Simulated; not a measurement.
AlAs, space group P6_3mc: an equation of state with a fit, run with an electronic-structure code through its Python package.

`eos_alas.py`
```python
'''Energy against volume for AlAs, with a fit.'''

import warnings

import dft
from ase.eos import EquationOfState
from ase.units import GPa
import numpy as np

TOLERANCE = 1e-09
OCCUPATIONS = 'Fixed'
ECUT = 470
FUNCTIONAL = 'lda'
KGRID = (6, 6, 4)

vectors0 = np.array([
    [4.002394, 0.0, 0.0],
    [-2.001197, 3.466175, 0.0],
    [0.0, 0.0, 6.577805],
])
sites = [
    ('Al', (1 / 3, 2 / 3, 0.000683)),
    ('Al', (2 / 3, 1 / 3, 0.500683)),
    ('As', (1 / 3, 2 / 3, 0.375317)),
    ('As', (2 / 3, 1 / 3, 0.875317)),
]


def build(cell):
    crystal = dft.Crystal(lattice=dft.Lattice.of(cell))
    for symbol, position in sites:
        crystal = crystal.atom(symbol, position)
    return crystal

warnings.simplefilter('ignore', dft.DeckWarning)

# uniform scaling of the cell
volumes, energies = [], []
for scale in np.linspace(0.92, 1.08, 7):
    cell = vectors0 * scale ** (1 / 3)
    setup = build(cell).calculation()
    setup = setup.scf(tolerance=TOLERANCE)
    setup = setup.occupations(OCCUPATIONS)
    setup = setup.basis(ECUT)
    setup = setup.functional(FUNCTIONAL)
    setup = setup.kpoints(*KGRID)
    summary = setup.run(threads=1).report
    volumes.append(abs(np.linalg.det(cell)) / len(sites))
    energies.append(summary['free_energy_ev'] / len(sites))
    print(f'V = {volumes[-1]:8.4f} A^3/atom  F = {energies[-1]:.5f} eV/atom')

eos = EquationOfState(volumes, energies, eos='birchmurnaghan')
v0, e0, bulk = eos.fit()
print(f'V0 = {v0:.4f} A^3/atom, E0 = {e0:.5f} eV/atom, B = {bulk / GPa:.1f} GPa')
```

Its results, one of them left out:

| V (Å³/atom) | F less the lowest row shown (meV/atom) |
| --- | --- |
| 20.988 | 19.93 |
| 21.597 | 5.34 |
| 22.205 | 0.00 |
| 22.813 | 2.67 |
| 23.422 | 12.27 |
| 24.030 | 27.88 |
| 24.639 | ? |

What is the missing energy at 24.639 Å³ an atom?

A third-order Birch-Murnaghan fit, E = E0 + (9 V0 B0 / 16) [(t - 1)³ B' + (t - 1)² (6 - 4t)] with t = (V0/V)^(2/3), through the 6 rows shown gives V0 = 22.293 Å³, B0 = 75.5 GPa, B' = 4.27 and E0 = -0.08 meV. At V = 24.639 Å³, t = 0.93549, and the fit extrapolates to 48.70 meV. The run gave 48.68 meV, a miss of 0.03 meV.

Reading the output:
- Shape and fractional positions are held along the curve, so the bulk modulus is an upper value where they are free to relax, by a factor of two or more in layered or hydrogen-bonded cells.
- This cell is a computed structure, which may not be the phase found in nature.
- The whole script took 21 s on 1 thread of AMD EPYC 7R43 64-Core Processor (Zen 3) (shared host), peak memory 0.4 GiB.
